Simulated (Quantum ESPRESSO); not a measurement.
The system is WN2.

```
CELL_PARAMETERS angstrom
2.91641 0.00000 0.00000
-1.45821 2.52569 0.00000
0.00000 0.00000 3.90111
ATOMIC_POSITIONS crystal
W 0.66667 0.33333 0.50000
N 0.00000 0.00000 0.18175
N 0.00000 0.00000 0.81825
```

The cell comes from a database or a generator and needn't be the stable form of this composition.

- Program: Quantum ESPRESSO 7.5
- Task: phonons
- Functional: PBE
- Potentials or basis: SPMS 1.0 PBE
- Cutoff: 1197 eV
- Density cutoff: 4789 eV
- k mesh: 6 × 6 × 4, shifted
- Occupations: fermi-dirac, width 0.05 eV
- Spin: no spin polarisation
- Mixing beta: 0.5
- Most SCF iterations: 120
- SCF threshold: 6e-10 Ry

The atoms were relaxed first, and the response was taken there.

```
CELL_PARAMETERS angstrom
2.91641 0.00000 0.00000
-1.45821 2.52569 0.00000
0.00000 0.00000 3.90111
ATOMIC_POSITIONS crystal
W 0.66667 0.33333 0.50000
N 0.00000 0.00000 0.18185
N 0.00000 0.00000 0.81815
```

The first run showed a gap, so the response started from a second, tighter run with fixed occupations.

**Question.** Which optical modes does the crystal have at the zone centre, and which show in infrared and Raman spectra?

**Answer.** The optical modes are E' + E'' + A''2 + A'1. Infrared active: E' + A''2. Raman active: E' + E'' + A'1.

Optical modes at Γ, degenerate ones joined, polar ones without the macroscopic field:
| cm⁻¹ | components | symmetry | active in | IR intensity, summed ((D/Å)²/amu) |
| --- | --- | --- | --- | --- |
| 555 | 2 | E' | IR and Raman | 0.57 |
| 631 | 2 | E'' | Raman | 0.00 |
| 737 | 1 | A''2 | IR | 0.14 |
| 1065 | 1 | A'1 | Raman | 0.00 |

Born effective charge tensors (e):
atom 1, W
```
 0.55  0.00  0.00
 0.00  0.55  0.00
 0.00  0.00 -0.38
```
atom 2, N
```
-0.27  0.00  0.00
 0.00 -0.27  0.00
 0.00  0.00  0.20
```
atom 3, N
```
-0.27  0.00  0.00
 0.00 -0.27  0.00
 0.00  0.00  0.20
```

Electronic dielectric tensor:
```
14.75  0.00  0.00
 0.00 14.75  0.00
 0.00  0.00 10.87
```

Static dielectric tensor, electrons and zone-centre modes:
```
14.81  0.00  0.00
 0.00 14.81  0.00
 0.00  0.00 10.89
```

Caveat: the mesh is thin for the dielectric tensor, Born charges and intensities, which usually come out too large; the cell is more than 3 GPa from zero pressure, which shifts response properties.

The PBE phonon run behind this took 9.9 min of wall time on one thread of Intel Xeon Platinum 8259CL (Skylake/Cascade Lake). The host was shared with other jobs.
